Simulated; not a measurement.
# ThP: a single-point run

Aim: a sound single-point run of ThP. The structure is shown as the input types it.

Method: DFT, PBE, all-electron LAPW, scalar-relativistic.

## 1. The structure to begin with

Symmetry: Imm2, No. 44, orthorhombic system. Conventional cell: a = 4.120 Å, b = 5.827 Å, c = 4.120 Å, α = 90.00°, β = 90.00°, γ = 90.00°. Around Th (site symmetry mm2) lie 6 P at 2.86 to 2.97 Å. P (site symmetry mm2) is surrounded by 6 Th at 2.86 to 2.97 Å.

As a file:

```xyz
2
Lattice="0.0000 2.9135 2.9135 2.9135 0.0000 2.9135 2.9135 2.9135 0.0000" Properties=species:S:1:pos:R:3 pbc="T T T"
Th    0.0566    0.0566    0.0000
P     2.9135    2.9135    2.9135
```

## 2. The run

Input file input.yaml:

```yaml
crystal:
  lattice:
    - [0.0, 2.9135, 2.9135]
    - [2.9135, 0.0, 2.9135]
    - [2.9135, 2.9135, 0.0]
  atoms:
    - { symbol: Th, position: [0.0, 0.0, 0.0194161661] }
    - { symbol: P, position: [0.5, 0.5, 0.5] }
kpoints:
  mp_grid: { grid: [12, 11, 13] }
scf:
  occupations: { method: fermi_dirac, width: 0.03 }
  max_iter: 60
hamiltonian:
  xc: pbe
  pseudopotentials: { kind: all_electron, lapw: { basis_error: 0.00025 } }
output:
  forces: true
  stress: true
  eigenvalues: true
```

Started as:

```
> dft run input.yaml --threads 1 --pin off --max-ram 2048MiB --backend cpu --events-out ev --progress --plain --runs-dir out
```

Q: Will this input give a usable result? If not, why, and what should change?

The run converged and reported no error, with warnings (symmetry narrowed by mesh). Its log warns: «crystal.symmetry: narrowed to the stabiliser of the k-point mesh — unitary ops 4 → 1; excluded 3 operations that carry a point of the 12×11×13 mesh (shift [0, 0 ...»

Look at the input: kpoints.mp_grid.grid is [12, 11, 13]. The mesh has lower symmetry than the crystal, so equivalent directions are sampled differently.

The test: set kpoints.mp_grid.grid to [12, 12, 12].

Of two timed runs behind this (inputs of 2 atoms), the shorter took 80 s of wall time and the longer 4.1 min, on one thread of Intel Xeon Platinum 8488C (Sapphire Rapids). The hosts were shared, so the times are rough. The program was a development build.
